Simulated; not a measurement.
A run of the program is set up as follows.

The input input.yaml:

```yaml
crystal:
  lattice:
    - [1.9998985427, 1.154641962, 3.1223286876]
    - [-1.9998985427, 1.154641962, 3.1223286876]
    - [0.0, -2.309283924, 3.1223286876]
  atoms:
    - { symbol: Bi, position: [0.007272, 0.007272, 0.007272] }
    - { symbol: O, position: [0.267728, 0.267728, 0.267728] }
kpoints:
  mp_grid: { grid: [8, 8, 8] }
scf:
  occupations: { method: fermi_dirac, width: 0.05 }
hamiltonian:
  xc: pbe
  pseudopotentials: { kind: all_electron, lapw: { basis_error: 0.001 } }
output:
  forces: true
  stress: true
  eigenvalues: true
  populations: true
```

Potentials or basis: all-electron LAPW, scalar-relativistic.

Command:

```console
$ dft run input.yaml --threads 1 --pin off --max-ram 3072MiB --backend cpu --events-out ev --progress --plain --runs-dir out
```

Q: Predict the Loewdin charges.

A: Bi +0.85; O -0.76 e.

Q: Estimate the band gap on the k mesh.

A: None (metal or under the smearing width).

Q: Estimate the pressure.

A: 0.4 GPa.

Forces on the atoms (eV/Å):
```
Bi   0.000  0.000  0.013
O    0.000  0.000 -0.014
```

Caveat: spin-orbit coupling is left out, which moves the levels of the heavy elements; an odd number of electrons without spin polarisation forces a metal; a magnetic or distorted state may lie lower.

The PBE single point behind this (2 atoms in its input) took 79 s of wall time on one thread of Arm Neoverse N1, with a peak memory of 0.38 GiB. The host was shared with other jobs. The program was a development build.
